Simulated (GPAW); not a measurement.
# ZnCdSeS: band structure with LDA

The system is ZnCdSeS.

```
Cd Se Zn S
1.0
     4.10752    0.00000    0.00000
    -2.05376    3.55722    0.00000
     0.00000    0.00000    6.82765
Cd Se Zn S
1 1 1 1
Cartesian
  0.0000 0.0000 3.5297
  0.0000 2.3715 2.4140
  0.0000 2.3715 6.7560
  0.0000 0.0000 6.0900
```

The cell comes from a database or a generator and needn't be the stable form of this composition.

```
Program             : GPAW 26.7.0
Task                : band structure
Functional          : LDA
Potentials or basis : the program's PAW data sets (release 1.2.1) made for this functional
Cutoff              : 600 eV
Basis               : pw
k mesh              : 6 × 6 × 3
Occupations         : fermi-dirac, width 0.05 eV
Spin                : no spin polarisation
Maxiter             : 150
Band path           : GMKGALHA,LM,KH
Band points         : 60
```

* Pressure: -5.6 GPa
* Largest force: 0.102 eV/Å
* Band gap on the k mesh: 0.33 eV, direct
* Band gap along the path: 0.33 eV, direct

Forces in eV/Å, atoms in the order of the input:
```
Cd   0.000  0.000 -0.096
Se   0.000  0.000  0.087
Zn   0.000  0.000  0.102
S    0.000  0.000 -0.093
```

Stress tensor (GPa, compression positive):
```
-5.50  0.00  0.00
 0.00 -5.50  0.00
 0.00  0.00 -5.72
```

Levels at the corners of the path, in eV from the valence-band top:
| point | band 16 | band 17 | band 18 | band 19 | band 20 | band 21 |
| --- | --- | --- | --- | --- | --- | --- |
| Γ | -0.56 | 0.00 | 0.00 | 0.33 | 2.23 | 5.49 |
| M | -2.39 | -1.80 | -0.81 | 2.62 | 3.25 | 4.38 |
| K | -2.47 | -2.19 | -1.92 | 3.69 | 4.26 | 4.57 |
| Γ | -0.56 | 0.00 | 0.00 | 0.33 | 2.23 | 5.49 |
| A | -1.28 | -0.15 | -0.15 | 1.66 | 2.73 | 4.81 |
| L | -1.86 | -1.71 | -1.12 | 2.36 | 2.69 | 4.03 |
| H | -2.45 | -1.59 | -1.44 | 3.33 | 3.46 | 4.97 |
| A | -1.28 | -0.15 | -0.15 | 1.66 | 2.73 | 4.81 |
| L | -1.86 | -1.71 | -1.12 | 2.36 | 2.69 | 4.03 |
| M | -2.39 | -1.80 | -0.81 | 2.62 | 3.25 | 4.38 |
| K | -2.47 | -2.19 | -1.92 | 3.69 | 4.26 | 4.57 |
| H | -2.45 | -1.59 | -1.44 | 3.33 | 3.46 | 4.97 |

Run time: 87 s on 1 thread of Intel(R) Xeon(R) 6975P-C (Granite Rapids) (shared host), peak memory 0.47 GiB.

As with any semilocal functional, this LDA gap is likely too small.
